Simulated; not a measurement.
Ga2S3O12, one structure, two calculations

Cell: a Materials Project structure (computed, not necessarily an observed phase), taken as it stands.

Space group R-3:H (No. 148); a = 8.0806, c = 21.9442 Å, γ = 120.00°.

| site | Wyckoff | site symmetry | x | y | z |
| --- | --- | --- | --- | --- | --- |
| Ga1 | 6c | 3. | 0.0000 | 0.0000 | 0.1438 |
| Ga3 | 6c | 3. | 0.0000 | 0.0000 | 0.3494 |
| S | 18f | 1 | 0.0418 | 0.3770 | 0.4160 |
| O11 | 18f | 1 | 0.1372 | 0.4601 | 0.4739 |
| O17 | 18f | 1 | 0.7726 | 0.8573 | 0.7015 |
| O23 | 18f | 1 | 0.0852 | 0.2263 | 0.4003 |
| O29 | 18f | 1 | 0.8354 | 0.2949 | 0.4228 |

One atom of each set is listed; the run and its k-mesh use a cell of 34 atoms with edges of 8.68, 8.68, 8.68 Å.

First run. Level of theory: DFT, PBE, plane waves and PAW, scalar-relativistic, 420 eV cutoff, Γ-centred 3×3×3 k-points, Fermi–Dirac smearing 0.02 eV.

| site | V_zz (10²¹ V/m²) | η |
| --- | --- | --- |
| Ga1 | -0.70 | 0.00 |
| Ga3 | 0.050 | 0.00 |
| S | 1.20 | 0.60 |
| O11 | 15.25 | 0.10 |
| O17 | 14.44 | 0.21 |
| O23 | 14.95 | 0.19 |
| O29 | 14.37 | 0.32 |

Second run. The same atoms and settings, except that the functional is r2SCAN and the cutoff is 500 eV.

Question: Given the first result, estimate the second.

Answer: 

```tsv
site	V_zz	η	change of V_zz
Ga1	-0.69	0.00	+0.01
Ga3	0.069	0.00	+0.02
S	1.19	0.63	-0.01
O11	15.54	0.11	+0.29
O17	14.80	0.20	+0.36
O23	15.31	0.18	+0.36
O29	14.73	0.32	+0.36
```

The largest change of V_zz is on O17, from 14.44 to 14.80. In per cent, |V_zz| changes by -2 on Ga, -1 on S, +2 to +3 on O (all sites that start above 0.5).

For the first run: At this cell the PBE pressure is 8 GPa, so with PBE the cell would grow if it were relaxed. The entry's cell may itself be off. The largest force is 1.0 eV/Å, so the atoms aren't at the calculated equilibrium and relaxing them would move these values.
For the second run: The largest force is 0.4 eV/Å, so the atoms aren't at the calculated equilibrium and relaxing them would move these values.

Run times: of two timed runs behind this (inputs of 34 atoms), the shorter took 26 s of wall time and the longer 57 s, on one thread of Intel Xeon 6975P-C (Granite Rapids). Launch command: `dft run input.yaml --threads 1 --pin off --max-ram 2560MiB --backend cpu --events-out ev --progress --plain --runs-dir out`. The hosts were shared, so the times are rough. The program was a development build.
